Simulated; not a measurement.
# TiS2: pressure against volume

One table from this session's results is given with a row withheld; the runs are named, their logs left out.

Computed with an electronic-structure code (DFT PBE, scalar-relativistic, unless a step's input says otherwise).

**The system as given**

The structure is trigonal, space group P-3m1 (No. 164). Conventional cell: a = 3.412 Å, b = 3.412 Å, c = 5.695 Å, α = 90.00°, β = 90.00°, γ = 120.00°. Ti (site symmetry -3m) has 6 S at 2.43 Å as nearest neighbours. S (site symmetry 3m) is surrounded by 3 Ti at 2.43 Å.

Structure file:

```
CELL_PARAMETERS angstrom
3.41200 0.00000 0.00000
-1.70600 2.95488 0.00000
0.00000 0.00000 5.69500
ATOMIC_POSITIONS crystal
Ti 0.00000 0.00000 0.00000
S 0.33333 0.66667 0.25000
S 0.66667 0.33333 0.75000
```

Atoms are numbered in the order of the input: Ti1, S2, S3.

The first run:

input.yaml reads:

```yaml
crystal:
  lattice:
    - [3.3423483638, 0.0, 0.0]
    - [-1.6711741819, 2.8945585914, 0.0]
    - [0.0, 0.0, 5.5787428891]
  atoms:
    - { symbol: Ti, position: [0.0, 0.0, 0.0] }
    - { symbol: S, position: [0.3333333333, 0.6666666667, 0.25] }
    - { symbol: S, position: [0.6666666667, 0.3333333333, 0.75] }
kpoints:
  mp_grid: { grid: [14, 14, 7] }
  band_path:
    path:
      - [0.0, 0.0, 0.0]
      - [0.5, 0.0, 0.0]
      - [0.3333333333, 0.3333333333, 0.0]
      - [0.0, 0.0, 0.0]
      - [0.0, 0.0, 0.5]
      - [0.5, 0.0, 0.5]
      - [0.3333333333, 0.3333333333, 0.5]
      - [0.0, 0.0, 0.5]
      - [0.5, 0.0, 0.5]
    npoints: 5
scf:
  occupations: { method: fermi_dirac, width: 0.05 }
hamiltonian:
  xc: pbe
  pseudopotentials: { kind: all_electron, lapw: { basis_error: 0.001 } }
output:
  forces: true
  stress: true
  eigenvalues: true
```

The run is started by

```bash
> dft run input.yaml --threads 1 --pin off --max-ram 6144MiB --backend cpu --events-out ev --progress --plain --runs-dir out
```

Among the steps run: Volume × 0.94, LAPW; Volume × 0.94, PAW; Volume × 0.94, crystal datasets; Volume × 0.98, LAPW; Volume × 0.98, PAW; Volume × 0.98, crystal datasets; Volume × 1.01, LAPW; Volume × 1.01, PAW; Volume × 1.01, crystal datasets; Volume × 1.04, LAPW; Volume × 1.04, PAW; Volume × 1.04, crystal datasets.

One table of the session follows, with a row left open; its other results are not shown here.

It belongs to the step «Fits». 

| method | volume (Å³/atom) | largest force (eV/Å) |
| --- | --- | --- |
| LAPW | 17.991 | 0.591 |
| LAPW | 18.756 | 0.085 |
| LAPW | 19.330 | 0.248 |
| LAPW | 19.905 | 0.546 |
| PAW | 17.991 | 0.590 |
| PAW | 18.756 | ? |
| PAW | 19.330 | 0.249 |
| PAW | 19.905 | 0.547 |
| crystal datasets | 17.991 | 0.591 |
| crystal datasets | 18.756 | 0.085 |
| crystal datasets | 19.330 | 0.248 |
| crystal datasets | 19.905 | 0.546 |

Estimate the missing values for PAW, 18.756.

The run gave: largest force (eV/Å): 0.084. In the column «largest force (eV/Å)» it is the lowest.

Caveats from the session: Warnings in the runs' records: crystal datasets made.

Time and hardware: 12 timed runs behind this (inputs of 3 atoms) took 6.2 to 49 s of wall time each (median 24 s), on one thread of Arm Neoverse V2. The hosts were shared, and the program was a development build.
